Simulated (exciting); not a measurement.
Write the native input for exciting sodium that does the following.

| Quantity | Value |
| --- | --- |
| Task | single point |
| Functional | PBE |
| Potentials or basis | all-electron LAPW+lo, shipped species files, valence relativity iora* |
| rgkmax | 9 |
| k mesh | 8 × 8 × 4 |
| Occupations | fermi-dirac, width 0.05 eV |
| Spin | no spin polarisation |
| gmaxvr (cutoff of density and potential) | 14 1/bohr |
| lmaxapw (and lmaxmat) | 10 |
| lmaxvr | 8 |
| nempty | 16 |
| Valence relativity | iora* |
| epsengy | 1e-05 Ha |
| epspot | 1e-05 Ha |
| maxscl | 60 |
| Muffin-tin radii | Hf 2.3, Te 2.3 bohr |

The system is HfTe2.

```
CELL_PARAMETERS angstrom
3.99240 0.00000 0.00000
-1.99620 3.45752 0.00000
0.00000 0.00000 7.03236
ATOMIC_POSITIONS crystal
Hf 0.00000 0.00000 0.00000
Te 0.66667 0.33333 0.75270
Te 0.33333 0.66667 0.24730
```

The cell is a database's computed one.

These files were run (other wordings do the same):

input.xml

```xml
<input>
  <title>HfTe2</title>
  <structure speciespath="./" tshift="false">
    <crystal scale="1">
      <basevect>7.544542867761 0.000000000000 0.000000000000</basevect>
      <basevect>-3.772271433975 6.533765783489 0.000000000000</basevect>
      <basevect>0.000000000000 0.000000000000 13.289239530931</basevect>
    </crystal>
    <species speciesfile="Hf.xml" rmt="2.3">
      <atom coord="0.000000000000 0.000000000000 0.000000000000"/>
    </species>
    <species speciesfile="Te.xml" rmt="2.3">
      <atom coord="0.666666666700 0.333333333300 0.752699350000"/>
      <atom coord="0.333333333300 0.666666666700 0.247300650000"/>
    </species>
  </structure>
  <groundstate do="fromscratch" ngridk="8 8 4" rgkmax="9" gmaxvr="14" lmaxapw="10" lmaxmat="10" lmaxvr="8" xctype="GGA_PBE" stype="Fermi Dirac" swidth="0.00183747" nempty="16" ValenceRelativity="iora*" epsengy="1e-05" epspot="1e-05" maxscl="60" tforce="true" outputlevel="normal"/>
</input>
```

Potentials or basis: all-electron LAPW+lo, shipped species files, valence relativity iora*.

The run is started by

```bash
$ OMP_NUM_THREADS=1 exciting_smp
```

Results of the run:

```
Largest force                                     : 0.240 eV/Å
Band gap on the k mesh                            : none (metal or under the smearing width)
All electrons inside the program's atomic spheres : Hf 69.04; Te 49.08 (radii Hf 2.3, Te 2.3 bohr)
```

Caveat: the log's total energy holds no entropy term; the free energy is that total less TS from the occupations.

Wall time 11 min on 1 thread of Arm Neoverse V1 (shared host), peak memory 0.2 GiB.
